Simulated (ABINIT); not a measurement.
Runs of ABINIT 10.8.3 (patched build) on TiNi. It takes space group Pm-3m (No. 221, cubic). The conventional cell has a = 2.988 Å, b = 2.988 Å, c = 2.988 Å, α = 90.00°, β = 90.00°, γ = 90.00°. Ni (site symmetry m-3m) is surrounded by 8 Ti at 2.59 Å. Around Ti (site symmetry m-3m) lie 8 Ni at 2.59 Å. The cell comes from a database or a generator and needn't be the stable form of this composition.

| task | level | potentials or basis | k mesh | cutoff (eV) | smearing | bands in the sums | broadening (eV) | scissor shift (eV) | tensor components | gap on the mesh (eV) | pressure (GPa) | moment (μB) |
| --- | --- | --- | --- | --- | --- | --- | --- | --- | --- | --- | --- | --- |
| optical spectrum | LDA | PseudoDojo NC SR LDA v0.4.1 standard | 16 × 16 × 16, shifted | 1252 | fermi-dirac 0.2 eV | 21 | 0.1 | 0 | [11] | - | -8.1 | 0.00 |
| single point | LDA | PseudoDojo NC SR LDA v0.4.1 standard | 7 × 7 × 7 | 1252 | fermi-dirac 0.05 eV | - | - | - | - | none | -9.2 | 0.00 |
| optical spectrum | PBEsol | PseudoDojo NC SR PBEsol v0.4 stringent | 16 × 16 × 16, shifted | 1306 | methfessel-paxton 0.1 eV | 23 | 0.1 | 0 | [11] | - | -3.9 | 0.00 |
| single point | PBEsol | PseudoDojo NC SR PBEsol v0.4 stringent | 7 × 7 × 7 | 1306 | fermi-dirac 0.05 eV | - | - | - | - | none | (a) | 0.00 |

Alike in all rows: spin collinear, ferromagnetic start; cell as given.

**Question.** Estimate the missing entries.

**Answer.** (a) -4.0.

Caveats: small starting moments can end in a higher magnetic state in this program; the intraband (Drude) term is left out (some runs); spectra need much finer meshes, so this one isn't converged (some runs); independent-particle spectra lack excitons (some runs).

A gap of «none» marks a metal or a gap under the smearing width.

Time and hardware: 4 timed runs behind this (inputs of 2 atoms) needed 26 s to 15 min of wall time each, on 4 MPI ranks of Arm Neoverse V2 or Intel Xeon at 2.5 GHz (Skylake/Cascade Lake). Among them: PBEsol single point, 26 s; LDA single point, 58 s. This isn't a like-for-like benchmark. The hosts were shared with other jobs.
